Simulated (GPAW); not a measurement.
# AgBr: single point with HSE06

Crystal: AgBr.

```xyz
2
Lattice="0.0000 2.8702 2.8702 2.8702 0.0000 2.8702 2.8702 2.8702 0.0000" Properties=species:S:1:pos:R:3 pbc="T T T"
Ag    0.0000    0.0000    0.0000
Br    2.8702    2.8702    2.8702
```

* Program: GPAW 26.7.0
* Task: single point
* Functional: HSE06
* Potentials or basis: GPAW PAW data sets (gpaw-data 1.2.1)
* Cutoff: 450 eV
* Basis: pw
* k mesh: 6 × 6 × 6
* Occupations: fermi-dirac, width 0.05 eV
* Spin: no spin polarisation

```
Band gap on the k mesh : 1.90 eV, indirect (least direct gap 3.76 eV)
```

Levels at points of the mesh, in eV from the valence-band top:
```tsv
k point	band 10	band 11	band 12	band 13	band 14
(0.00, 0.00, 0.00)	-1.86	-1.86	-1.86	1.90	11.31
(0.50, 0.50, 0.00)	-2.85	-2.85	-2.85	2.91	8.24
(0.50, 0.50, 0.50)	-2.56	0.00	0.00	4.87	8.10
```

Run time: 49 min on 4 MPI ranks on Intel(R) Xeon(R) Platinum 8259CL CPU @ 2.50GHz (Skylake/Cascade Lake), with other jobs on the host, peak memory 0.33 GiB a rank.

 A k mesh can miss the band edges.
